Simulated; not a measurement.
Relaxing MgBr$_{2}$

Theory: DFT PBE, scalar-relativistic, plane waves, PAW. Run with 420 eV cutoff, 9×9×4 k-mesh, Gaussian smearing of 0.02 eV, no spin polarisation.

What was changed: uniaxial strain along c, with a, b and atoms relaxed: -1.0 %.

Input:

```yaml
crystal:
  lattice:
    - [3.8928325299, 0.0, 0.0]
    - [-1.946416265, 3.3712918636, 0.0]
    - [0.0, 0.0, 7.1998012182]
  atoms:
    - { symbol: Mg, position: [0.0, 0.0, 0.0] }
    - { symbol: Br, position: [0.3333333333, 0.6666666667, 0.2072317703] }
    - { symbol: Br, position: [0.6666666667, 0.3333333333, 0.7927682297] }
basis:
  ecutwfc: 420
kpoints:
  mp_grid: { grid: [9, 9, 4] }
hamiltonian:
  xc: pbe
scf:
  occupations: { method: gaussian, width: 0.02 }
output:
  forces: true
  stress: true
  eigenvalues: true
relax:
  adjacent_minimum: "off"
  f_tol: 0.008
  max_steps: 40
  cell: { stress_tol: 0.05, fix: [c, angles] }
```

F is the free energy. Steps run on the plane waves of an earlier cell, but the last one, and at times one on the way, on a freshly chosen basis, so a repeated geometry can differ a little in energy. The held parts of the cell keep their stress, so P needn't end at zero.

Steps:

| step | F − F(1) (eV) | largest force component (eV/Å) | V (Å³/atom) | P (GPa) |
| --- | --- | --- | --- | --- |
| 1 | 0.0000 | 0.065 | 31.496 | 0.12 |
| 2 | 0.0008 | 0.094 | 31.194 | -0.20 |
| 3 | -0.0010 | 0.001 | 31.358 | -0.01 |
| 4 | -0.0009 | 0.001 | 31.358 | -0.01 |

Relaxed structure:

```xyz
3
Lattice="3.8843 0.0000 0.0000 -1.9421 3.3639 0.0000 0.0000 0.0000 7.1998" Properties=species:S:1:pos:R:3 pbc="T T T"
Mg    0.0000    0.0000    0.0000
Br    0.0000    2.2426    1.5066
Br    1.9421    1.1213    5.6932
```

It takes space group P-3m1 (No. 164, trigonal). Conventional cell: a = 3.884 Å, b = 3.884 Å, c = 7.200 Å, α = 90.00°, β = 90.00°, γ = 120.00°. Mg (site symmetry -3m) has 6 Br at 2.70 Å as nearest neighbours. Br (site symmetry 3m) has 3 Mg at 2.70 Å as nearest neighbours.

The run converged. The run took roughly 60 core-seconds.